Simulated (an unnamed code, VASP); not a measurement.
Given: the input of a run of VASP 6.6.1 on HCl.

The input INCAR:

```
SYSTEM = HCl
  PREC = Accurate
  ENCUT = 520
  EDIFF = 1E-7
  ISMEAR = -1
  SIGMA = 0.05
  LREAL = .False.
  LASPH = .True.
  NELM = 80
  ALGO = Normal
  ISIF = 2
  LWAVE = .False.
  LCHARG = .False.
  GGA = PE
  NBANDS = 11
```

File KPOINTS:

```
regular mesh
0
Gamma
  9 9 9
  0 0 0
```

File POSCAR:

```
HCl
1.0
    0.0000000000      2.6927157481      2.8739078358
    2.5316561145      0.0000000000      2.8739078358
    2.5316561145      2.6927157481      0.0000000000
Cl H
1 1
Direct
    0.5000000000      0.5000000000      0.5000000000
    0.0000000000      0.0000000000      0.0000000000
```

Potentials or basis: VASP PAW PBE potentials, release 64 (Cl, H).

Command:

```bash
$ cat potpaw_PBE.64/Cl/POTCAR potpaw_PBE.64/H/POTCAR > POTCAR
$ mpirun -np 1 vasp_std > vasp.out
```

Q: Set up the same calculation for the unnamed code. Potentials there: unnamed-code PAW.

A: As run (the cutoff follows the program's own potentials):

The input input.yaml:

```yaml
crystal:
  lattice:
    - [0.0, 2.6927157481, 2.8739078358]
    - [2.5316561145, 0.0, 2.8739078358]
    - [2.5316561145, 2.6927157481, 0.0]
  atoms:
    - { symbol: Cl, position: [0.5, 0.5, 0.5] }
    - { symbol: H, position: [0.0, 0.0, 0.0] }
hamiltonian:
  xc: pbe
  pseudopotentials: { kind: paw }
kpoints:
  mp_grid: { grid: [9, 9, 9] }
scf:
  occupations: { method: fermi_dirac, width: 0.05 }
output:
  forces: true
  stress: true
  eigenvalues: true
```

Potentials or basis: unnamed-code PAW.

The run is started by

```sh
$ dft run input.yaml --threads 2 --pin off --max-ram 5120MiB --backend cpu --events-out ev --progress --plain --runs-dir out
```

Both were run:

|  | VASP | unnamed code | unnamed code less VASP |
| --- | --- | --- | --- |
| gap on the k mesh at the Fermi level (eV) | none | none | - |
| pressure (GPa) | -9.2 | -9.1 | +0.07 |
| largest component of the traceless stress (GPa) | 5.20 | 5.18 | -0.019 |

A gap of «none» marks a metal or a gap that the smearing closes.

Run times:

|  | VASP | unnamed code |
| --- | --- | --- |
| wall time | not given | 1.6 s |
| run on | 1 core | 2 threads |
| processor | Intel Xeon Platinum 8488C (Sapphire Rapids) | Arm Neoverse V1 |
| launch command | `mpirun -np 1 vasp_std > vasp.out` | `dft run input.yaml --threads 2 --pin off --max-ram 5120MiB --backend cpu --events-out ev --progress --plain --runs-dir out` |

Each run was timed once on a shared host, so it is rough. A run may also have computed things that aren't shown. The unnamed code was a development build.
